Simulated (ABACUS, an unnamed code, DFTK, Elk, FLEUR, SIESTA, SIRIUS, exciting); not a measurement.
**LaSb: 9 runs at one level of theory**

```
La Sb
1.0
     0.00000    3.24500    3.24500
     3.24500    0.00000    3.24500
     3.24500    3.24500    0.00000
La Sb
1 1
Direct
  0.00000 0.00000 0.00000
  0.50000 0.50000 0.50000
```

Alike in all runs: task equation of state; functional PBEsol; k mesh 7 × 7 × 7; occupations fermi-dirac, width 0.05 eV; no spin polarisation; no spin-orbit coupling.

| program and potentials | plane-wave cutoff (eV) | notes | equilibrium volume (Å³/atom) | bulk modulus (GPa) |
| --- | --- | --- | --- | --- |
| SIRIUS, all-electron FP-LAPW, apw+lo standard | - | - | 33.61 | 57.9 |
| DFTK, PseudoDojo SR PBEsol 0.4.1 standard (PBEsol) | 1497 | - | 33.57 | 57.6 |
| ABACUS, PseudoDojo NC SR 0.4.1 PBEsol standard, plane waves | 1510 | - | 33.57 | 57.6 |
| unnamed code, all-electron LAPW, scalar-relativistic | - | - | 33.61 | 57.6 |
| SIRIUS, PseudoDojo 0.4.1 PBEsol standard (scalar relativistic) | 1500 | - | 33.57 | 57.6 |
| Elk, all-electron APW+lo, large basis | - | - | ? | ? |
| FLEUR, all-electron, FLAPW | - | - | 33.62 | 57.6 |
| SIESTA, files PseudoDojo sr-pbesol-0.4.1-standard, DZP (energy shift 0.003 Ry; two zetas on semicore shells) | - | atomic basis | 34.01 | 56.7 |
| exciting, all-electron LAPW+lo, shipped species files, valence relativity iora* | - | - | 33.62 | 57.7 |

Question: Estimate from the other rows what the run with Elk, all-electron APW+lo, large basis gave.

Answer: Equilibrium volume 33.62 Å³/atom; bulk modulus 57.5 GPa. The other rows, which needn't bracket it: equilibrium volume 33.57 to 34.01; bulk modulus 56.7 to 57.9.

Cost: PBEsol equation of state in the unnamed code, 27 s on 2 threads. Each time covers all that its run computed. The hosts were shared with other jobs. The unnamed code was a development build.
